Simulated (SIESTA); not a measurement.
The system is Fe2O3 (Hematite).

```
CELL_PARAMETERS angstrom
2.51900 1.45435 4.59067
-2.51900 1.45435 4.59067
0.00000 -2.90869 4.59067
ATOMIC_POSITIONS crystal
Fe 0.35530 0.35530 0.35530
Fe 0.14470 0.14470 0.14470
Fe 0.64470 0.64470 0.64470
Fe 0.85530 0.85530 0.85530
O 0.55590 0.25000 0.94410
O 0.25000 0.94410 0.55590
O 0.94410 0.55590 0.25000
O 0.44410 0.75000 0.05590
O 0.75000 0.05590 0.44410
O 0.05590 0.44410 0.75000
```

```yaml
Program: SIESTA 5.4.2
Task: relaxation of cell and atoms
Functional: PBE
Potentials_or_basis: PseudoDojo 0.4 standard (PBE files)
Basis: SZ (energy shift 0.003 Ry)
Grid_cutoff: 800 Ry
Energy_shift: 0.003 Ry
k_mesh: 5 × 5 × 5
Occupations: fermi-dirac, width 0.05 eV
Spin: collinear spin, ferromagnetic start
Starting_moments: "[3.0, 3.0, 3.0, 3.0, 0.0, 0.0, 0.0, 0.0, 0.0, 0.0] μB"
```

At the start: pressure -25.5 GPa; volume 10.09 Å³/atom.

Where does the relaxation end?

Over 13 steps the energy falls by 148.1 meV/atom and the volume is 8.83 Å³/atom (-12.4 %); space group R-3c (No. 167, to 0.05 Å); moment 4.00 μB per cell.

The path:
```csv
step,energy change (eV),largest force (eV/Å),pressure (GPa),volume (Å³)
1,0.0000,1.1742,-25.50,100.91
2,-0.7722,0.6759,-20.30,96.96
3,-1.3440,1.0301,3.19,87.84
4,-1.3987,0.2932,-6.34,90.65
5,-1.2739,1.1337,10.93,85.61
6,-1.3981,0.7899,2.91,87.75
7,-1.3640,0.9907,3.83,87.54
8,-1.3955,0.8114,3.22,87.66
9,-1.4720,0.1019,2.45,87.53
10,-1.4740,0.1991,-1.39,88.80
11,-1.4778,0.1210,-1.16,88.71
12,-1.4805,0.0254,-0.20,88.40
13,-1.4806,0.0022,-0.02,88.35
```

Final structure:
```xyz
10
Lattice="2.3938 1.3821 4.4507 -2.3938 1.3821 4.4507 0.0000 -2.7642 4.4507" Properties=species:S:1:pos:R:3 pbc="T T T"
Fe    0.0000    0.0000    4.6394
Fe    0.0000    0.0000    2.0366
Fe    0.0000    0.0000    8.7127
Fe    0.0000    0.0000   11.3154
O     0.7484   -1.4679    7.7887
O    -1.6454    0.0858    7.7887
O     0.8970    1.3821    7.7887
O    -0.7484    1.4679    5.5633
O     1.6454   -0.0858    5.5633
O    -0.8970   -1.3821    5.5633
```

Caveat: the basis has no polarisation orbitals; short orbitals over semicore shells can move pressures by several GPa; the volume moved by -12 % from the deposited cell, more than functionals usually miss; the basis of atomic orbitals isn't converged, which shifts pressures, moduli and gaps; only a ferromagnetic start was run, and an antiferromagnetic order may lie lower in energy.

Time and hardware: the PBE cell relaxation behind this (10 atoms in its input) took 18 min of wall time on one thread of Intel Xeon Platinum 8259CL (Skylake/Cascade Lake). Launch command: `siesta Fe2O3.fdf > Fe2O3.out 2>&1`. The host was shared with other jobs.
